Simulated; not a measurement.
## Structure relaxation of HfAlNi

Level of theory: DFT PBE, scalar-relativistic, plane waves, PAW.

The start is a database structure of HfAlNi, space group P-62m (No. 189).

Input of the last, converged step (default PAW datasets):

```yaml
crystal:
  lattice:
    - [6.7565874721, 0.0, 0.0]
    - [-3.378293736, 5.8513763937, 0.0]
    - [0.0, 0.0, 3.5853531362]
  atoms:
    - { symbol: Hf, position: [0.4127383394, 0.4127383394, 0.5] }
    - { symbol: Hf, position: [0.5872616606, 0.0, 0.5] }
    - { symbol: Hf, position: [0.0, 0.5872616606, 0.5] }
    - { symbol: Al, position: [0.7524266193, 0.7524266193, 0.0] }
    - { symbol: Al, position: [0.2475733807, 0.0, 0.0] }
    - { symbol: Al, position: [0.0, 0.2475733807, 0.0] }
    - { symbol: Ni, position: [0.6666666667, 0.3333333333, 0.0] }
    - { symbol: Ni, position: [0.3333333333, 0.6666666667, 0.0] }
    - { symbol: Ni, position: [0.0, 0.0, 0.5] }
basis:
  ecutwfc: 420
kpoints:
  mp_grid: { grid: [6, 6, 10] }
hamiltonian:
  xc: pbe
scf:
  occupations: { method: gaussian, width: 0.1 }
output:
  forces: true
  stress: true
  eigenvalues: true
relax:
  adjacent_minimum: "off"
  f_tol: 0.01
  max_steps: 80
  cell: { stress_tol: 0.05 }
```

Launched as:

```bash
dft run input.yaml --threads 1 --pin off --max-ram 2560MiB --backend cpu --events-out ev --progress --plain --runs-dir out
```

Time: 9.3 min on 1 thread of Arm Neoverse V2, on a shared host, peak memory 0.66 GiB.

The program printed at the end:

```
SCF converged after 7 iterations
Free energy (F): -66301.555821 eV
Harris-Foulkes:  -66301.555821 eV  (|F-HF|=1.46e-11)
Internal energy: -66301.535342 eV  (E = F + TS)
E sigma→0 (E₀):  -66301.545581 eV
Entropy (-TS):   -0.020479 eV (-2.275 meV/atom)
Fermi energy:    16.315334 eV
--- Per-component energies (eV) ---
  E_band       = -1046.386036
  E_kinetic    = 2190.432609
  E_local      = -30617.408008  (includes V_loc(G=0)·N_el)
  E_nonlocal   = -1804.880184
  E_hartree    = 13856.196544
  E_xc         = -1277.304855
  E_vxc        = -1218.203850  (∫ρ·V_xc dr)
  E_paw        = -27068.917182  (= ΣΔE_a)
  E_vpaw       = 2691.278942  (= ΣTr[D̂ρ^β])
  E_aug_tail   = 0.001566  (compensation charges beyond the density's cutoff)
  E_ewald      = -21579.655834
  E_smearing   = -0.020479  (= −TS)
  E_closure    =  0.000000  (closes the sum)
  Σ components = -66301.555821   (vs F -66301.555821, Δ=0.00e0)
--- Forces (eV/Å), atoms counted from 1 ---
  atom   1  Hf     0.00009630     0.00016680     0.00000000
  atom   2  Hf    -0.00019260     0.00000000     0.00000000
  atom   3  Hf     0.00009630    -0.00016680     0.00000000
  atom   4  Al     0.00007469     0.00012938     0.00000000
  atom   5  Al    -0.00014939     0.00000000     0.00000000
  atom   6  Al     0.00007469    -0.00012938     0.00000000
  atom   7  Ni     0.00000000     0.00000000     0.00000000
  atom   8  Ni     0.00000000     0.00000000     0.00000000
  atom   9  Ni     0.00000000     0.00000000     0.00000000
  max |Σ_I F_I| component: 5.61e-17 eV/Å
--- Stress (GPa, compression-positive) ---
        0.005921       0.000000       0.000000
        0.000000       0.005921       0.000000
        0.000000       0.000000      -0.020179
  P = ⅓ Tr σ = -0.0028 GPa (-0.028 kbar)
--- Relaxed structure (8 steps of the walk, 7 accepted, 1 SCFs on fresh bases) ---
  F+E_penalty+E_count = -66301.55582076 eV   max|allowed force component| = 1.926e-4 eV/Å   (the final SCF, on the basis selected at the relaxed cell)
  cell:  # Å, volume = 141.8476 Å³
    - [6.895942, 0.000000, 0.000000]
    - [-3.447971, 5.972061, 0.000000]
    - [0.000000, 0.000000, 3.444325]
  atoms:
    - { symbol: Hf, position: [0.407270, 0.407270, 0.5] }
    - { symbol: Hf, position: [0.592730, 0.000000, 0.5] }
    - { symbol: Hf, position: [0.000000, 0.592730, 0.5] }
    - { symbol: Al, position: [0.748539, 0.748539, 0.000000] }
    - { symbol: Al, position: [0.251461, 0.000000, 0.000000] }
    - { symbol: Al, position: [0.000000, 0.251461, 0.000000] }
    - { symbol: Ni, position: [0.666667, 0.333333, 0.000000] }
    - { symbol: Ni, position: [0.333333, 0.666667, 0.000000] }
    - { symbol: Ni, position: [0.000000, 0.000000, 0.5] }
```

Total energies depend on the potentials used, so only differences within one code and one set of settings carry meaning.

The result has space group P-62m (No. 189). Hf has 5 Ni at 2.71–2.81 Å and 6 Al at 2.92–3.00 Å (next Hf at 3.44 Å); around Al lie 2 Ni at 2.44 Å, 2 Ni at 2.63 Å, 6 Hf at 2.92–3.00 Å and 2 Al at 3.00 Å (next Al at 3.44 Å); Ni on Wyckoff site c (2 atoms of the primitive cell) is coordinated by 3 Al at 2.63 Å and 6 Hf at 2.71 Å; Ni on Wyckoff site b (1 atom of the primitive cell) is coordinated by 6 Al at 2.44 Å and 3 Hf at 2.81 Å.

Against the elements it lies at -0.64 eV/atom. Formation energies are uncorrected and refer to the elements' standard structures at the same level.

The k mesh leaves about 4 meV/atom of noise in metals. Spin–orbit coupling is left out.

A structure relaxed within its symmetry needn't be a true minimum.